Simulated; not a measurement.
## Spin–orbit splittings in GaNi

```yaml
crystal:
  lattice:
    - [2.87758, 0.00000, 0.00000]
    - [0.00000, 2.87758, 0.00000]
    - [0.00000, 0.00000, 2.87758]
  atoms:
    - { symbol: Ga, position: [0.00000, 0.00000, 0.00000] }
    - { symbol: Ni, position: [0.50000, 0.50000, 0.50000] }
```

Atom numbers follow the list: Ga1, Ni2.

The cell is the one relaxed in the Materials Project (mp-1941), not relaxed further here; entries there can be hypothetical.

Spin polarisation is left out, and whether a magnetic state lies lower isn't shown here.

Levels of theory: DFT, PBE, all-electron LAPW, scalar-relativistic; DFT, PBE, all-electron LAPW, Dirac equation with spin-orbit coupling.

Settings: a Γ-centred 14×14×14 k mesh, Fermi–Dirac smearing of 0.05 eV, basis error target 0.25 meV/atom, no spin polarisation.

Levels between -4 and 3 eV, each run counted from its own valence-band top where it has a gap, else its Fermi level. Scalar levels are listed once for both spins; with the coupling every spinor state is counted. Levels near the edges of the range can cross them.

At Γ (0.000, 0.000, 0.000) the scalar-relativistic levels are -2.96 (×2), -1.44 (×3). What are they with spin–orbit coupling?

-2.97 (×4), -1.48 (×4), -1.34 (×2).

At X (0.000, 0.500, 0.000) the scalar-relativistic levels are -2.77, -2.29 (×2), -1.43, -0.64. What are they with spin–orbit coupling?

-2.79 (×2), -2.35 (×2), -2.25 (×2), -1.43 (×2), -0.64 (×2).

Timing: of two timed runs behind this (inputs of 2 atoms), the shorter took 47 s of wall time and the longer 2.4 min, on one thread of Arm Neoverse V1 (where recorded). Some hosts were shared, so the times are rough. The program was a development build.
